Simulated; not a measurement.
# Straining NaHg$_{2}$

Theory: DFT PBEsol, scalar-relativistic, plane waves, PAW. Settings: 420 eV cutoff, 12×12×16 k-mesh, Gaussian smearing of 0.10 eV, no spin polarisation.

Starting point, cell and atoms relaxed:

```xyz
3
Lattice="5.0522 0.0000 0.0000 -2.5261 4.3754 0.0000 0.0000 0.0000 3.1567" Properties=species:S:1:pos:R:3 pbc="T T T"
Na    0.0000    0.0000    0.0000
Hg    0.0000    2.9169    1.5784
Hg    2.5261    1.4585    1.5784
```

Deformation: all cell vectors scaled alike, the atoms relaxed, all within the symmetry that the strain leaves. Energies are extrapolated to zero smearing. Stress is positive in compression, on the Cartesian axes of the cell above. On this cell's mesh the reference holds a stress of up to 0.14 GPa.

Spin–orbit coupling is left out, which can shift energies with elements as heavy as these.

```
strain (%)  ΔE (meV/atom) a (Å) b (Å) c (Å)  σxx (GPa)  σyy (GPa)  σzz (GPa)
      -4.5           58.8  4.825  4.825  3.015       8.10       8.10       5.82
      -3.0              ?  4.901  4.901  3.062          ?          ?          ?
      -1.5            5.8  4.976  4.976  3.109       1.99       1.99       1.55
      +0.0            0.0  5.052  5.052  3.157       0.01       0.01       0.14
      +1.5            4.5  5.128  5.128  3.204      -1.54      -1.54      -0.93
      +3.0           17.3  5.204  5.204  3.251      -2.65      -2.65      -1.59
      +4.5              ?  5.280  5.280  3.299          ?          ?          ?
```

Fill in the row at -3.0 %.

ΔE 24.3 meV/atom; σxx 4.64 GPa; σyy 4.64 GPa; σzz 3.38 GPa.

Fill in the row at +4.5 %.

ΔE 35.8 meV/atom; σxx -3.37 GPa; σyy -3.37 GPa; σzz -2.10 GPa.

Cost: 7 of the runs behind this (PBEsol single point; inputs of 3 atoms) took 16 to 27 s of wall time each (median 19 s), on one thread of Arm Neoverse V1. Launch command: `dft run input.yaml --threads 1 --pin off --max-ram 2560MiB --backend cpu --events-out ev --progress --plain --runs-dir out`. The hosts were shared, and the program was a development build.
